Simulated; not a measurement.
Si: estimating a missing relative

Theory: DFT PBE, scalar-relativistic, plane waves, PAW. (420 eV cutoff, 12×12×6 k-mesh, Gaussian smearing of 0.02 eV, no spin polarisation)

Reference structure (relaxed):

```
Si
1.0
     3.85128    0.00000    0.00000
    -1.92564    3.33531    0.00000
     0.00000    0.00000    6.36502
Si
4
Direct
  0.33333 0.66667 0.06293
  0.66667 0.33333 0.56293
  0.33333 0.66667 0.43707
  0.66667 0.33333 0.93707
```

The Si site (4 of 4 atoms in the primitive cell) was filled with other elements, and cell and atoms were relaxed; all kept the space group, which the relaxation cannot lower (axis ratios that it leaves free still change). L is the cube root of the primitive cell's volume, r the tabulated covalent radius (Cordero; sp³ for C, low spin for Mn, Fe and Co). The settings named are the parent's; mesh and smearing follow each cell.

Spin-orbit coupling is left out, which matters for the bands and energies of heavy elements.

```tsv
element	r (Å)	V (Å³/atom)	L (Å)	gap (eV)	ΔH_f (eV/atom)
C	0.76	5.71	2.837	3.35	0.161
Si	1.11	20.44	4.340	0.45	0.010
Pb	1.46	44.04	5.606	metal	0.301
```

Energies of formation count from the elements' standard states in the same functional (gases as molecules, bromine and mercury as crystals, carbon as graphite, phosphorus as black phosphorus), at zero temperature and without zero-point motion.

Gaps are Kohn–Sham gaps over the whole zone.

Estimate the volume per atom with Ge (r = 1.20 Å) from a straight line of L against r. How good is the estimate?

Least squares gives L = -0.129 + 3.955 r (Å), with an rms miss of 0.056 Å, so L = 4.617 Å and V = L³/4 = 24.60 Å³/atom. The calculation gives 23.86 Å³/atom: the estimate is off by +3.1 % (0.047 Å in L), no more than the line's rms miss. One radius scale serves well here. Ge shares its group with C, Si, Pb, so it has as many valence electrons, though the shells beneath differ.

And its gap and formation energy?

Ge is a metal, with ΔH_f = 0.015 eV/atom, within the range of this series. A positive value puts it above the separated elements.

Run times: 11 of the runs behind this took 1.3 to 70 s of wall time each (median 3.5 s), on one thread of Intel Xeon 6975P-C (Granite Rapids), where recorded. Launch command of the longest: `dft run input.yaml --threads 1 --pin off --max-ram 2560MiB --backend cpu --events-out ev --progress --plain --runs-dir out`. Some hosts were shared, so the times are rough. The program was a development build.
